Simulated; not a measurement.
**Sn on a Zr site in ZrSiO4, calculated**

Level of theory: PBE, no spin polarisation, scalar-relativistic; plane waves to 420 eV (PAW set soft_2), k-mesh 2×2×2.

The relaxed host crystal (Kohn–Sham gap 4.59 eV):

```
CELL_PARAMETERS angstrom
-3.33876 3.33876 3.01174
3.33876 -3.33876 3.01174
3.33876 3.33876 -3.01174
ATOMIC_POSITIONS crystal
Zr 0.00000 0.00000 0.00000
Zr 0.75000 0.25000 0.50000
Si 0.50000 0.50000 0.00000
Si 0.25000 0.75000 0.50000
O 0.13591 0.31967 0.81624
O 0.06967 0.75343 0.68376
O 0.06967 0.38591 0.31624
O 0.50343 0.31967 0.18376
O 0.68033 0.49657 0.81624
O 0.61409 0.93033 0.68376
O 0.24657 0.93033 0.31624
O 0.68033 0.86409 0.18376
```

Supercell of 36 atoms, rows of the matrix [[1,0,1],[0,-1,-1],[1,2,0]] times the cell vectors; Sn on a Zr site at (0.000, 0.000, 0.000) in fractions of the cell above. Atoms are relaxed at the host's cell. The cell loses 1 of its 6 Zr, so this is a heavily doped crystal.

Distances from the Sn atom (Å), by shell of the perfect crystal:

| shell | perfect crystal | relaxed, charge 0 |
| --- | --- | --- |
| 4 O | 2.15 | 2.15 |
| 4 O | 2.28 | 2.29 |
| 2 Si | 3.01 | 3.02 |

| charge | gap of the cell on the mesh (eV) | carriers |
| --- | --- | --- |
| 0 | 2.95 | none in the bands |

On this mesh the host's own supercell has a gap of 4.62 eV.

Formation energy of the neutral defect: 6.45 eV, taking atoms from and to the elements' standard states (no corrections for gases), so it belongs to those chemical potentials alone.

Relaxed cell at charge 0:

```
ZrSiO4 Sn_Zr charge 0
1.0
     0.0000    6.6775    0.0000
    -6.6775    0.0000    0.0000
     3.3388   -3.3388    9.0352
Sn Zr Si O
1 5 6 24
Direct
  0.3333 0.3333 0.6667
  0.9997 0.9997 0.9994
  0.6670 0.6670 0.3339
  0.5833 0.0833 0.1667
  0.2494 0.7494 0.4987
  0.9173 0.4173 0.8346
  0.5002 0.5002 0.0004
  0.1665 0.1665 0.3330
  0.8333 0.8333 0.6667
  0.0833 0.5833 0.1667
  0.7501 0.2501 0.5003
  0.4165 0.9165 0.8330
  0.2558 0.4402 0.8804
  0.9225 0.1064 0.2128
  0.5896 0.7731 0.5462
  0.0234 0.3394 0.0469
  0.6901 0.0065 0.3802
  0.3553 0.6725 0.7106
  0.0234 0.7075 0.0469
  0.6901 0.3737 0.3802
  0.3553 0.0381 0.7106
  0.2903 0.1064 0.2128
  0.9566 0.7731 0.5462
  0.6246 0.4402 0.8804
  0.5603 0.7442 0.1205
  0.2265 0.4109 0.4530
  0.8936 0.0771 0.7871
  0.3272 0.6432 0.2864
  0.9942 0.3114 0.6227
  0.6602 0.9765 0.9531
  0.9592 0.6432 0.2864
  0.6285 0.3114 0.6227
  0.2929 0.9765 0.9531
  0.2265 0.0421 0.4530
  0.8936 0.7100 0.7871
  0.5603 0.3763 0.1205
```

Caveats: semilocal functionals make gaps too small, which shifts levels too; small supercell, so energies and levels can be off by tenths of an eV; the atoms kept the symmetry of the start, so a distorted state could lie lower.

Sn replaces Zr as an isovalent ion: the neutral cell has no carriers, as expected for Sn(IV) with an empty 5s shell in place of Zr(IV) with an empty 4d shell. The Sn–O distances barely differ from those of the host, probably because the stiff silicate tetrahedra hold the oxygens in place. The longer set, at 2.29 Å, is weakly bonding for Sn(IV), which usually favours a tighter oxygen shell.

The electronic change is much larger, with the gap falling from 4.62 to 2.95 eV. This suggests an empty Sn 5s–O 2p antibonding state below the Zr 4d conduction states, since the 5s level of Sn(IV) lies low, as in SnO2.

The formation energy of 6.45 eV largely reflects zirconium's stronger affinity for oxygen, because the exchange is counted against the two metals. It is therefore no measure of solubility, and exchange between the oxides should cost far less. Whether the empty state would trap electrons and reduce Sn towards Sn(II) remains open without negatively charged cells.

Timing: 4 of the runs behind this (inputs of 12 to 36 atoms) took 2.3 to 18 s of wall time each, on 8 threads of Arm Neoverse V1. Among them: PBE single point (36 atoms), 2.3 s; PBE relaxation (36 atoms), 14 s; PBE cell relaxation (12 atoms), 18 s. Launch command: `dft run input.yaml --threads 8 --pin off --max-ram 16384MiB --backend cpu --events-out ev --progress --plain --runs-dir out`. Each time covers all that its run computed. The machines were shared, and the program was a development build.
